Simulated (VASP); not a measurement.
Here is a VASP 6.6.1 calculation.

The input INCAR:

```
SYSTEM = MnH2O2
AGGAC = 0.0
ALGO = Normal
EDIFF = 1E-6
ENCUT = 520
GGA = BO
ISIF = 2
ISMEAR = -1
ISPIN = 2
LASPH = .True.
LCALCPOL = .True.
LCHARG = .False.
LMAXMIX = 4
LORBIT = 11
LREAL = .False.
LUSE_VDW = .True.
LWAVE = .False.
MAGMOM = 4 0 0 0 0
NELM = 120
PARAM1 = 0.1833333333
PARAM2 = 0.22
PREC = Accurate
SIGMA = 0.05
```

The input KPOINTS:

```
k-points
0
Gamma
  9 9 6
  0 0 0
```

The input POSCAR:

```
MnH2O2
1.0
    3.2450840000     -0.0414530000     -0.0692210000
   -1.6584410000      2.8232890000      0.0175680000
   -0.0954190000     -0.0271270000      4.5089830000
Mn O H
1 2 2
Cartesian
    0.0000000000      0.0000000000      0.0000000000
    1.5367213608      0.8924647019      3.4496615087
   -0.0454973608      1.8622442981      1.0076684913
    1.5577135408      0.8984326419      2.4576852487
   -0.0664895408      1.8562763581      1.9996447513
```

Potentials or basis: VASP PAW PBE potentials, release 64 (Mn_pv, O, H).

Command:

```sh
$ cat potpaw_PBE.64/Mn_pv/POTCAR potpaw_PBE.64/O/POTCAR potpaw_PBE.64/H/POTCAR > POTCAR
$ mpirun -np 1 vasp_std > vasp.out
```

(1) Predict the site moments.

(2) What does it give for the net moment?

Answers

(1) Mn +4.47; O +0.10; H +0.01 μB.

(2) 5.00 μB per cell.

Caveat: a cell with one magnetic atom can't hold antiferromagnetic order, which such compounds often take.

The VASP run behind this (5 atoms in its input) needed 2.1 min on one MPI rank of Intel Xeon 6975P-C (Granite Rapids). The host was shared, so the time is rough.
